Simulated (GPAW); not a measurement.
Crystal: GaP.

```xyz
4
Lattice="3.8417 0.0000 0.0000 -1.9209 3.3270 0.0000 0.0000 0.0000 6.3329" Properties=species:S:1:pos:R:3 pbc="T T T"
Ga    0.0000    2.2180    0.0003
Ga    1.9209    1.1090    3.1668
P     0.0000    2.2180    2.3682
P     1.9209    1.1090    5.5346
```

Measurements of this composition are mostly on another form, of space group No. 216.

```yaml
Program: GPAW 26.7.0
Task: single point
Functional: PBE
Potentials_or_basis: GPAW PAW data sets (gpaw-data 1.2.1)
Cutoff: 600 eV
Basis: pw
k_mesh: 8 × 8 × 4
Occupations: fermi-dirac, width 0.05 eV
Spin: no spin polarisation
```

On this cell: pressure 4.5 GPa; largest force 0.012 eV/Å; band gap on the k mesh 1.41 eV, direct.

The same run follows on a disturbed copy (atoms moved at random, drawn with an rms of 0.05 Å):

```
Ga P
1.0
     3.84172    0.00000    0.00000
    -1.92086    3.32703    0.00000
     0.00000    0.00000    6.33293
Ga P
2 2
Direct
  0.34568 0.68471 0.00722
  0.67658 0.33581 0.49551
  0.33969 0.66649 0.37193
  0.67119 0.33124 0.87401
```

Q: What does the disturbed cell give?

A: The energy moves by +12.8 meV/atom; pressure 4.7 GPa; largest force 1.045 eV/Å; band gap on the k mesh 1.28 eV, direct.

Forces in eV/Å, atoms in the order of the input:
```
Ga   0.068 -0.722 -0.752
Ga  -0.096 -0.125  0.426
P    0.090  0.119  0.412
P   -0.062  0.728 -0.085
```

Stress tensor (GPa, compression positive):
```
 3.54  0.23 -0.02
 0.23  5.24 -1.04
-0.02 -1.04  5.35
```

A k mesh can miss the band edges.

Cost: of two timed runs behind this (PBE single point; inputs of 4 atoms), the shorter needed 30 s of wall time and the longer 1.9 min, on one thread of Arm Neoverse V1. The hosts were shared with other jobs, which can slow a run.
